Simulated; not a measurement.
# SnAu (Yuanjiangite) (P6_3/mmc): equation of state

Aim: energy against volume of SnAu (Yuanjiangite) in PBEsol, for its equilibrium volume and stiffness.

All numbers are computed with an electronic-structure code; they aren't measurements. Logs are shortened: lines on timing, memory, paths and dates and some standing lists are left out, and cuts for length are marked.

### Step 1. The crystal as given

It takes space group P6_3/mmc (No. 194, hexagonal). Conventional cell: a = 4.314 Å, b = 4.314 Å, c = 5.512 Å, α = 90.00°, β = 90.00°, γ = 120.00°. Au (site symmetry -3m) is surrounded by 2 Au at 2.76 Å and 6 Sn at 2.85 Å. Sn (site symmetry -6m2) has 6 Au at 2.85 Å as nearest neighbours.

### Step 2. Single point, PBEsol, 20.88 Å³/atom (volume scaled by 0.94)

File input.yaml:

```yaml
crystal:
  lattice:
    - [4.225934473, 0.0, 0.0]
    - [-2.1129672365, 3.6597666083, 0.0]
    - [0.0, 0.0, 5.3994786312]
  atoms:
    - { symbol: Au, position: [0.0, 0.0, 0.5] }
    - { symbol: Au, position: [0.0, 0.0, 0.0] }
    - { symbol: Sn, position: [0.6666666667, 0.3333333333, 0.75] }
    - { symbol: Sn, position: [0.3333333333, 0.6666666667, 0.25] }
hamiltonian:
  xc: pbesol
  pseudopotentials: { kind: paw }
kpoints:
  mp_grid: { grid: [7, 7, 5] }
scf:
  occupations: { method: fermi_dirac, width: 0.05 }
output:
  forces: true
  stress: true
  eigenvalues: true
```

Potentials or basis: built-in PAW.

Launch:

```
$ dft run input.yaml --threads 2 --pin off --max-ram 5632MiB --backend cpu --events-out ev --progress --plain --runs-dir out
```

Output:

```text
Warning: RAYON_NUM_THREADS=2 ignored (pool sized by the plan → 2); use --threads N
Engine: dft, aarch64-unknown-linux-gnu
Pseudopotentials: kind: paw
Pseudopotential: Au, paw, valence charge 19, recommended cutoff 420 eV (normal), Au.paw
Pseudopotential: Sn, paw, valence charge 14, recommended cutoff 420 eV (normal), Sn.paw
Functional definition: PBEsol
  exchange = pbesol_x
  correlation = pbesol_c
Crystal: 4 atoms, lattice volume = 83.508 Å³
Basis set: ecut = 420 eV, 1597 PW (Γ), exchange–correlation on 60×60×80 points (8 copies of the dense FFT grid, shifted against one another)
Bands: 40, of which v1, the nominal top of the filled ones, is band 33 counted from 1 (32 counted from 0)
Symmetry: 24 space group operations
Space group: P63/mmc (ITA 194), of the structure as read, at distance tolerance 4.4e-5 Å
k-points: 24 of 245
Non-local potential: Au, projectors of the file, l = 0: 3, l = 1: 2, l = 2: 2, l = 3: 1
Non-local potential: Sn, projectors of the file, l = 0: 2, l = 1: 2, l = 2: 2, l = 3: 2
PAW form: soft (Blöchl's): semilocal exchange-correlation on the pseudo side does not see the compensation charge
PAW frozen core: Au, regenerated for the run's functional, and the local potential with it (the file was generated under x = pbe(κ = 0.804, μ = 0.2195149727645171), c = pbe(β = 0.06672455060314922))
PAW frozen core: Sn, regenerated for the run's functional, and the local potential with it (the file was generated under x = pbe(κ = 0.804, μ = 0.2195149727645171), c = pbe(β = 0.06672455060314922))
PAW one-centre angular grid: Au, 590 points (default); XC on 64 Gauss nodes
PAW one-centre angular grid: Sn, 590 points (default); XC on 64 Gauss nodes
Initial density: superposition of atomic densities (neutral atoms: chi_scale 0, normalization atom), corrected by the library's trained network
Initial wavefunctions: pseudopotential atomic-orbital guess
Functional: x = pbesol(κ = 0.804, μ = 0.12345679012345678), c = pbesol(β = 0.046)
SCF iter   1: F=—  HF=-37914.379568 eV  |F-HF|=—  |Δ(HF+E_count)|=         —  Δρ=3.75e-3  dr2=8.77e-3  ethr=1.77e-3  ⟨swp⟩=7.1  Hψ=3992  notcnv=0  defer=6
preconditioner: auto → LDOS  [insulator: Δε(μ)=0.208 eV  Ē_g=16.085 eV  σ=0.050 eV  W_gap=0.78  n_scr=22 (ndim 8)  ℏωp=28.7 eV  f_vac=0.019  D(μ)=1.05/eV (n_scr^D=2)  ε∞_Penn≈4.2  β→1.0]
SCF iter   2: F=—  HF=-37914.379461 eV  |F-HF|=—  |Δ(HF+E_count)|=   1.07e-4  Δρ=2.63e-3  dr2=5.02e-3  ethr=1.33e-5  ⟨swp⟩=2.1  Hψ=1885  notcnv=0  defer=42
SCF iter   3: F=—  HF=-37914.377052 eV  |F-HF|=—  |Δ(HF+E_count)|=   2.41e-3  Δρ=3.19e-4  dr2=6.90e-5  ethr=7.60e-6  ⟨swp⟩=2.0  Hψ=1602  notcnv=0  defer=18
automatic band count: iteration 3 solves 39 bands in place of 40: the levels show a gap, and the empty bands left out lie too high to hold charge; the band table lists the bands solved (type scf.n_extra_bands for more)
SCF iter   4: F=—  HF=-37914.377052 eV  |F-HF|=—  |Δ(HF+E_count)|=   1.05e-7  Δρ=8.65e-5  dr2=6.05e-6  ethr=1.05e-7  ⟨swp⟩=2.0  Hψ=1657  notcnv=0  defer=18
SCF iter   5: F=—  HF=-37914.377051 eV  |F-HF|=—  |Δ(HF+E_count)|=   1.30e-6  Δρ=1.29e-5  dr2=1.30e-7  ethr=9.17e-9  ⟨swp⟩=2.0  Hψ=1512  notcnv=0  defer=18
SCF iter   6: F=-37914.377051 eV  HF=-37914.377051 eV  |F-HF|=1.86e-9  |Δ(HF+E_count)|=   4.98e-8  Δρ=2.62e-6  dr2=4.38e-9  ethr=1.52e-10  ⟨swp⟩=7.7  Hψ=3732  notcnv=0
SCF 1 converged in 6 iterations: F = -37914.377051 eV  dr2 = 4.38e-9
SCF converged after 6 iterations
Free energy (F): -37914.377051 eV
Harris-Foulkes:  -37914.377051 eV  (|F-HF|=1.86e-9)
Internal energy: -37914.366707 eV  (E = F + TS)
E sigma→0 (E₀):  -37914.371879 eV
Entropy (-TS):   -0.010344 eV (-2.586 meV/atom)
Fermi energy:    15.777929 eV
--- Per-component energies (eV) ---
  E_band       = -671.069014
  E_kinetic    = 1590.347786
  E_local      = -5995.832770  (includes V_loc(G=0)·N_el)
  E_nonlocal   = 90.789583
  E_hartree    = 2915.625728
  E_xc         = -1215.537043
  E_vxc        = -748.496140  (∫ρ·V_xc dr)
  E_paw        = -27262.949069  (= ΣΔE_a)
  E_vpaw       = -1439.132383  (= ΣTr[D̂ρ^β])
  E_aug_tail   = 0.002714  (compensation charges beyond the density's cutoff)
  E_ewald      = -8038.002275
  E_core_change = 1.188638  (= ΣΔE_core)
  E_smearing   = -0.010344  (= −TS)
  E_closure    = 0.000000  (closes the sum)
  Σ components = -37914.377051   (vs F -37914.377051, Δ=0.00e0)
--- Forces (eV/Å), atoms counted from 1 ---
  atom   1  Au     0.00000000     0.00000000     0.00000000
  atom   2  Au     0.00000000     0.00000000     0.00000000
  atom   3  Sn     0.00000000    -0.00000000    -0.00000000
  atom   4  Sn     0.00000000     0.00000000     0.00000000
  max |Σ_I F_I| component: 1.16e-17 eV/Å
--- Stress (GPa, compression-positive) ---
        7.835814      -0.000000       0.000000
        0.000000       7.835814      -0.000000
        0.000000      -0.000000       9.973137
  P = ⅓ Tr σ = 8.5483 GPa (85.483 kbar)
--- Band table (eV; the first three rows and the last of 24) ---
  k-point 0: bands = ["-90.8404", "-90.8292", "-42.3841", "-42.2291", "-42.2291", "-42.2060", "-42.2060", "-42.1347", "-5.8391", "-5.8391", "-5.8157", "-5.8157", "-5.8039", "-5.8039", "-5.7854", "-5.7622", "-5.7524", "-5.7524", "4.1645", "8.4978", "9.0598", "9.0598", "9.0986", "9.1685", "9.9646", "9.9646", "10.7619", "10.7619", "11.8367", "11.8367", "15.0340", "16.6554", "16.6554", "18.7110", "19.4057", "19.4057", "19.4120", "20.1859", "21.7921"]
  k-point 1: bands = ["-90.8393", "-90.8303", "-42.3606", "-42.2269", "-42.2269", "-42.2082", "-42.2082", "-42.1588", "-5.8362", "-5.8362", "-5.8175", "-5.8175", "-5.7998", "-5.7998", "-5.7828", "-5.7641", "-5.7580", "-5.7580", "4.4035", "7.5742", "8.7788", "9.2174", "9.2174", "10.0727", "10.0727", "10.4190", "10.6151", "10.6151", "11.5095", "11.5095", "14.8258", "17.1085", "17.1085", "18.5635", "19.2537", "19.3216", "19.3216", "20.3832", "21.7095"]
  k-point 2: bands = ["-90.8365", "-90.8331", "-42.2987", "-42.2216", "-42.2211", "-42.2211", "-42.2140", "-42.2140", "-5.8294", "-5.8294", "-5.8224", "-5.8224", "-5.7881", "-5.7881", "-5.7765", "-5.7720", "-5.7720", "-5.7693", "5.0958", "6.1802", "9.5489", "9.6496", "9.6496", "10.2005", "10.2005", "10.3849", "10.3849", "10.4452", "10.8882", "10.8882", "15.3980", "16.9574", "18.0780", "18.0780", "18.9324", "18.9324", "20.5208", "20.7198", "21.4227"]
  k-point 23: bands = ["-90.8365", "-90.8331", "-42.2986", "-42.2218", "-42.2216", "-42.2216", "-42.2146", "-42.2144", "-5.8223", "-5.8148", "-5.8121", "-5.8047", "-5.7999", "-5.7953", "-5.7921", "-5.7801", "-5.7491", "-5.7480", "7.1111", "7.1984", "8.9810", "9.5307", "9.5569", "10.1199", "10.1472", "10.6122", "10.6790", "10.7878", "10.8092", "11.0844", "12.1920", "12.6645", "13.5027", "14.0762", "19.7639", "20.9305", "21.5943", "21.8628", "23.0358"]
```

Run time: 1.8 s. Hardware: 2 threads of Arm Neoverse V2, shared host; peak memory 0.38 GiB.

What came out:

| Quantity | Value |
| --- | --- |
| Free energy | -37914.3771 eV |
| Pressure | 8.5 GPa |
| Band gap on the k mesh | none (metal or under the smearing width) |

Caveat: the PAW data sets come from PBE, with cores solved anew for the run's functional, which leaves a small shift of forces and pressure.

### Step 3. Single point, PBEsol, 21.32 Å³/atom (volume scaled by 0.96)

input.yaml: that of step 2 with these lines changed.

```diff
@@ -2,5 +2,5 @@
   lattice:
-    - [4.225934473, 0.0, 0.0]
-    - [-2.1129672365, 3.6597666083, 0.0]
-    - [0.0, 0.0, 5.3994786312]
+    - [4.2556955555, 0.0, 0.0]
+    - [-2.1278477777, 3.6855404618, 0.0]
+    - [0.0, 0.0, 5.4375043815]
   atoms:
```

Potentials or basis: built-in PAW.

Launch:

```
$ dft run input.yaml --threads 2 --pin off --max-ram 5632MiB --backend cpu --events-out ev --progress --plain --runs-dir out
```

It took 1.8 s on 2 threads of Arm Neoverse V2, shared host; peak memory 0.39 GiB.

It converged, with:

```
Free energy            : -37914.4567 eV
Pressure               : 5.9 GPa
Band gap on the k mesh : none (metal or under the smearing width)
```

Caveat: the PAW data sets come from PBE, with cores solved anew for the run's functional, which leaves a small shift of forces and pressure.

### Step 4. Single point, PBEsol, 21.77 Å³/atom (volume scaled by 0.98)

input.yaml: that of step 3 with these lines changed.

```diff
@@ -2,5 +2,5 @@
   lattice:
-    - [4.2556955555, 0.0, 0.0]
-    - [-2.1278477777, 3.6855404618, 0.0]
-    - [0.0, 0.0, 5.4375043815]
+    - [4.2850461075, 0.0, 0.0]
+    - [-2.1425230537, 3.7109587854, 0.0]
+    - [0.0, 0.0, 5.4750055967]
   atoms:
```

Launch:

```
$ dft run input.yaml --threads 2 --pin off --max-ram 5632MiB --backend cpu --events-out ev --progress --plain --runs-dir out
```

Wall time 1.9 s (2 threads of Arm Neoverse V2, shared host); peak memory 0.39 GiB.

It converged, with:

- Free energy: -37914.5086 eV
- Pressure: 3.6 GPa
- Band gap on the k mesh: none (metal or under the smearing width)

Caveat: the PAW data sets come from PBE, with cores solved anew for the run's functional, which leaves a small shift of forces and pressure.

### Step 5. Single point, PBEsol, 22.21 Å³/atom

input.yaml: that of step 4 with these lines changed.

```diff
@@ -2,5 +2,5 @@
   lattice:
-    - [4.2850461075, 0.0, 0.0]
-    - [-2.1425230537, 3.7109587854, 0.0]
-    - [0.0, 0.0, 5.4750055967]
+    - [4.314, 0.0, 0.0]
+    - [-2.157, 3.7360335919, 0.0]
+    - [0.0, 0.0, 5.512]
   atoms:
```

Launch:

```
$ dft run input.yaml --threads 2 --pin off --max-ram 5632MiB --backend cpu --events-out ev --progress --plain --runs-dir out
```

It took 1.9 s on 2 threads of Arm Neoverse V2, shared host; peak memory 0.39 GiB.

It converged, with:

| Quantity | Value |
| --- | --- |
| Free energy | -37914.5366 eV |
| Pressure | 1.5 GPa |
| Band gap on the k mesh | none (metal or under the smearing width) |

Caveat: the PAW data sets come from PBE, with cores solved anew for the run's functional, which leaves a small shift of forces and pressure.

### Step 6. Single point, PBEsol, 22.65 Å³/atom (volume scaled by 1.02)

input.yaml: that of step 5 with these lines changed.

```diff
@@ -2,5 +2,5 @@
   lattice:
-    - [4.314, 0.0, 0.0]
-    - [-2.157, 3.7360335919, 0.0]
-    - [0.0, 0.0, 5.512]
+    - [4.342570369, 0.0, 0.0]
+    - [-2.1712851845, 3.7607762573, 0.0]
+    - [0.0, 0.0, 5.5485043751]
   atoms:
@@ -21 +21,5 @@
   eigenvalues: true
+  write_density: true
+  write_potential: true
+  elf: true
+  volumetric_format: npy
```

Potentials or basis: built-in PAW.

Launch:

```
$ dft run input.yaml --threads 2 --pin off --max-ram 5632MiB --backend cpu --events-out ev --progress --plain --runs-dir out
```

It took 2.7 s on 2 threads of Arm Neoverse V2, shared host; peak memory 0.4 GiB.

It converged, with:

```yaml
Free_energy: -37914.5437 eV
Pressure: -0.2 GPa
Band_gap_on_the_k_mesh: none (metal or under the smearing width)
```

Caveat: the PAW data sets come from PBE, with cores solved anew for the run's functional, which leaves a small shift of forces and pressure.

### Step 7. Single point, PBEsol, 23.10 Å³/atom (volume scaled by 1.04)

input.yaml: that of step 6 with these lines changed.

```diff
@@ -2,5 +2,5 @@
   lattice:
-    - [4.342570369, 0.0, 0.0]
-    - [-2.1712851845, 3.7607762573, 0.0]
-    - [0.0, 0.0, 5.5485043751]
+    - [4.3707696681, 0.0, 0.0]
+    - [-2.185384834, 3.7851975666, 0.0]
+    - [0.0, 0.0, 5.5845346339]
   atoms:
```

Launch:

```
$ dft run input.yaml --threads 2 --pin off --max-ram 5632MiB --backend cpu --events-out ev --progress --plain --runs-dir out
```

It took 2.7 s on 2 threads of Arm Neoverse V2, shared host; peak memory 0.4 GiB.

It converged, with:

```
Free energy            : -37914.5326 eV
Pressure               : -1.8 GPa
Band gap on the k mesh : none (metal or under the smearing width)
```

Caveat: the PAW data sets come from PBE, with cores solved anew for the run's functional, which leaves a small shift of forces and pressure.

### Step 8. Single point, PBEsol, 23.54 Å³/atom (volume scaled by 1.06)

input.yaml: that of step 7 with these lines changed.

```diff
@@ -2,5 +2,5 @@
   lattice:
-    - [4.3707696681, 0.0, 0.0]
-    - [-2.185384834, 3.7851975666, 0.0]
-    - [0.0, 0.0, 5.5845346339]
+    - [4.3986097159, 0.0, 0.0]
+    - [-2.199304858, 3.8093077553, 0.0]
+    - [0.0, 0.0, 5.6201058772]
   atoms:
@@ -21,5 +21 @@
   eigenvalues: true
-  write_density: true
-  write_potential: true
-  elf: true
-  volumetric_format: npy
```

Launch:

```
$ dft run input.yaml --threads 2 --pin off --max-ram 5632MiB --backend cpu --events-out ev --progress --plain --runs-dir out
```

Run time: 2.1 s. Hardware: 2 threads of Arm Neoverse V2, shared host; peak memory 0.39 GiB.

The run converged. Its results:

* Free energy: -37914.5053 eV
* Pressure: -3.1 GPa
* Band gap on the k mesh: none (metal or under the smearing width)

Caveat: the PAW data sets come from PBE, with cores solved anew for the run's functional, which leaves a small shift of forces and pressure.

### Step 9. Equation of state, PBEsol

Potentials or basis: built-in PAW.

This step only gathers the single runs of the series.

What came out:

```yaml
Equilibrium_volume: 22.59 Å³/atom
Bulk_modulus_at_fixed_shape_and_positions: 85 GPa
Pressure_derivative_of_the_bulk_modulus: "5.9 (rough: it moves with the points fitted)"
```

Energy against volume, from the lowest point:
| volume (Å³/atom) | energy (meV/atom) |
| --- | --- |
| 20.877 | 41.67 |
| 21.321 | 21.76 |
| 21.765 | 8.79 |
| 22.210 | 1.79 |
| 22.654 | 0.00 |
| 23.098 | 2.77 |
| 23.542 | 9.60 |

Caveat: the cell was scaled at fixed shape and fractional positions, which overstates the stiffness of a crystal with free parameters, most of all of layers and chains. Spin-orbit coupling is left out, which matters for the levels of Au.
